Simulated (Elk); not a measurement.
# Deforming MgSe

```
CELL_PARAMETERS angstrom
0.00000 2.96893 2.96893
2.96893 0.00000 2.96893
2.96893 2.96893 0.00000
ATOMIC_POSITIONS crystal
Mg 0.00000 0.00000 0.00000
Se 0.75000 0.75000 0.75000
```

Atoms are numbered in the order listed.

The conventional cell has a = 5.938 Å, b = 5.938 Å, c = 5.938 Å, α = 90.00°, β = 90.00°, γ = 90.00°. Around Mg (atom 1) lie 4 Se at 2.57 Å. Around Se (atom 2) lie 4 Mg at 2.57 Å.

The cell is the one relaxed in the Materials Project (mp-13031), not relaxed further here; entries there can be hypothetical.

Theory: DFT, PBE, all-electron APW+lo, Dirac cores, scalar-relativistic bands in Elk 11.2.3 with local patches.

Settings: a Γ-centred 7×7×7 k mesh, Fermi–Dirac smearing of 0.0136 eV, R·Kmax = 8 on the mean sphere radius, lmax = 10, no spin polarisation; local orbitals for empty d or f shells were added to the species files; no run of a second program bears this one out, and levels, gaps and moments can depend on Elk's basis and start.

Semilocal functionals give too small gaps.

x, y and z are the Cartesian axes of the cell as listed; fractional coordinates follow a strain, and an engineering shear is twice the off-diagonal strain component.

Vzz stands for the principal value of largest size of the field-gradient tensor, whatever its axis.

Task: One change gave: Vzz in 10²¹ V/m²: Mg1 0 → -0.49 (η = 0.00), Se2 0 → -2.45 (η = 0.00); gap on the k mesh 2.67 → 2.57 eV. Which change was it?
A. equal xy, yz and zx engineering shear strains of -1 %
B. equal xy, yz and zx engineering shear strains of -2 %
C. equal xy, yz and zx engineering shear strains of +2 %
D. equal xy, yz and zx engineering shear strains of -3 %
E. equal xy, yz and zx engineering shear strains of +3 %

Result: D. For equal xy, yz and zx engineering shear strains of -1 %: Vzz in 10²¹ V/m²: Mg1 0 → -0.16 (η = 0.00), Se2 0 → -0.80 (η = 0.00); gap on the k mesh 2.67 → 2.64 eV. For equal xy, yz and zx engineering shear strains of +2 %: Vzz in 10²¹ V/m²: Mg1 0 → 0.31 (η = 0.00), Se2 0 → 1.58 (η = 0.00); gap on the k mesh 2.67 → 2.63 eV. For equal xy, yz and zx engineering shear strains of -2 %: Vzz in 10²¹ V/m²: Mg1 0 → -0.32 (η = 0.00), Se2 0 → -1.62 (η = 0.00); gap on the k mesh 2.67 → 2.60 eV. For equal xy, yz and zx engineering shear strains of +3 %: Vzz in 10²¹ V/m²: Mg1 0 → 0.47 (η = 0.00), Se2 0 → 2.35 (η = 0.00); gap on the k mesh 2.67 → 2.60 eV.

Time and hardware: 6 timed runs behind this (inputs of 2 atoms) took 50 s to 3.1 min of wall time each (median 3.1 min), on one thread of Arm Neoverse N1 or Intel Xeon Platinum 8488C (Sapphire Rapids). Launch command: `OMP_NUM_THREADS=1 elk`. The hosts were shared with other jobs.
